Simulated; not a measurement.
# How many states can DFT+U reach in fluorite-structured EuF₂?

**The experiment.**

“Antiferromagnetic Order in the Rare Earth Halide Perovskites CsEuBr3 and CsEuCl3”, 2022, arxiv:2207.14330 quotes, for a powder of EuF2: Néel temperature 1 K.

The calculation is set against this at the end.

Level of theory: PBE+U, U = 8.0 eV, J = 0.5 eV (Liechtenstein form) on Eu f, fully localised double counting, scalar-relativistic datasets, 420 eV, PAW set soft_2, 6×6×6 mesh, Gaussian smearing of 0.05 eV; plane-wave PAW code unnamed.

```yaml
crystal:
  lattice:
    - [0.00000, 2.89800, 2.89800]
    - [2.89800, 0.00000, 2.89800]
    - [2.89800, 2.89800, 0.00000]
  atoms:
    - { symbol: Eu, position: [0.00000, 0.00000, 0.00000] }
    - { symbol: F, position: [0.25000, 0.25000, 0.25000] }
    - { symbol: F, position: [0.75000, 0.75000, 0.75000] }
```

The structure type is one reported for this compound, at the reported volume.

Cell and atoms stay fixed, and the cell was started in 6 ways, without spin–orbit coupling. The starts were built for 7 f electrons on Eu, a formal count that the converged states needn't keep. Starting moments of the plain starts: Eu1 7.00 μB (atoms counted from 1).

Energies count from the lowest free state found; constrained states (a lock kept on the moments, or spin off) can lie above or below free ones. A natural orbital (eigenvector of a shell's occupation matrix) is counted as filled above 0.75 (0.9 in a metal) and as partly filled from 0.35 up to that; ↑ and ↓ are the spin channels.

```tsv
state	reached from	ΔE (meV/atom)	gap (eV)	P (GPa)	cell spin moment (μB)	site spin moments (μB)	shell filling	Hubbard energy (eV/cell)	flags
1	from atoms, default search; from atoms, symmetry kept, no search; typed shells with each spin channel wholly full or empty (7+0 electrons), held for 5 iterations; 2 more	0.0	3.21	4.4	7.00	Eu 6.77	Eu 7↑ 0↓, 7.01 e	0.09	–
2	random orbitals: single harmonics, lower spin (6+1 electrons) (draw 4)	953.4	1.10	4.1	5.00	Eu 4.85	Eu 6↑ 1↓, 7.01 e	-0.39	occupations loosely converged
```

The lowest free state (state 1) has a gap of 3.21 eV and a whole-number cell moment of 7 μB, as a collinear insulator must have. Its natural occupations are Eu1 spin up: 1.00 1.00 1.00 1.00 1.00 1.00 1.00; Eu1 spin down: 0.00 0.00 0.00 0.00 0.00 0.00 0.01.

State 2 lies 953.4 meV/atom higher, or 2.86 eV per cell. It has a gap of 1.10 eV and a whole-number cell moment of 5 μB, as a collinear insulator must have; natural occupations Eu1 spin up: 0.00 1.00 1.00 1.00 1.00 1.00 1.00; Eu1 spin down: 0.00 0.00 0.00 0.00 0.00 0.01 0.99. On Eu1, N↑ − N↓ is 4.99 in size in state 2 against 6.97 in state 1: with fewer parallel spins, state 2 lacks part of the exchange energy behind Hund's first rule. The Hubbard term of the energy is 0.09 eV per cell in state 1 and -0.39 eV in state 2. Of the difference of 2.86 eV per cell, the Hubbard term gives -0.48 eV and all other terms 3.34 eV, so the other terms decide the order against the Hubbard term. In the Liechtenstein form the double counting takes out a Hund's exchange of the size of J, which can exceed what the functional holds; that favours the lower spin, so the cost of lowering it is probably understated. The other terms are taken on each state's own density, so they aren't the result of a run without U.

With one Eu ion in the cell, Eu moments can't oppose each other.

In the lowest free state the fixed cell carries a pressure of 4.4 GPa (the cell is smaller than this level of theory would relax to); relaxing would change energies and could change the order of close states.

Measured magnetic order: antiferromagnetic, with a Néel temperature of 1 K (powder; quoted in “Antiferromagnetic Order in the Rare Earth Halide Perovskites CsEuBr3 and CsEuCl3”, 2022, arxiv:2207.14330). The lowest state here has parallel moments, the only order that a cell with one magnetic ion allows, so it isn't the measured ground state.

The lowest state found needn't be the ground state of this level of theory. In the lowest free state the Eu 4f shell holds 7.01 electrons, the count of the divalent ion that the formula's charges ask for. Spin–orbit coupling is left out, although for these shells it is strong enough to reorder states. U is one value of a scan, not fitted to this compound, so the states needn't resemble the real material's. A gap on the mesh alone may shrink between mesh points. Site moments are integrated in small spheres and here fall short of the shell's N↑ − N↓.

Cost: 11 timed runs behind this (inputs of 3 atoms) needed 2 to 27 s of wall time each (median 2.5 s), on 2 threads of Intel Xeon 6975P-C (Granite Rapids). Launch command: `dft run input.yaml --threads 2 --pin off --max-ram 3072MiB --backend cpu --events-out ev --progress --plain --runs-dir out`. The hosts were shared, so the times are rough. The program was a development build.
